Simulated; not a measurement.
Crystal: Fe.

```xyz
1
Lattice="-1.4430 1.4430 1.4430 1.4430 -1.4430 1.4430 1.4430 1.4430 -1.4430" Properties=species:S:1:pos:R:3 pbc="T T T"
Fe    0.0000    0.0000    0.0000
```

Base run:

| Item | Value |
| --- | --- |
| Program | unnamed code |
| Functional | PBE |
| Potentials or basis | built-in PAW |
| Cutoff | 420 eV (not typed: the program's choice for these potentials) |
| k mesh | 11 × 11 × 11 |
| Occupations | fermi-dirac, width 0.05 eV |
| Spin | collinear spin, ferromagnetic start |
| Starting moments | [3.8] μB |
| Fixed moment | 3.8 μB |

Its results: pressure 40.1 GPa; site moments Fe +3.53 μB.

Q: The run is repeated on the same cell with these changes: fixed moment from 3.8 μB to 2.2 μB; moments at the start from [3.8] to [2.2]. What comes out?

A: Pressure -10.5 GPa; site moments Fe +2.26 μB.

Caveats: the total moment is fixed, so each spin has its own Fermi level; the thresholds are loose for stress; the pressure on the cell as given is tens of GPa (some runs).

Cost: of two timed runs behind this (PBE single point), the shorter needed 0.8 s of wall time and the longer 1.1 s, on 2 threads of Arm Neoverse V2. The hosts were shared, so the times are rough. The program was a development build.
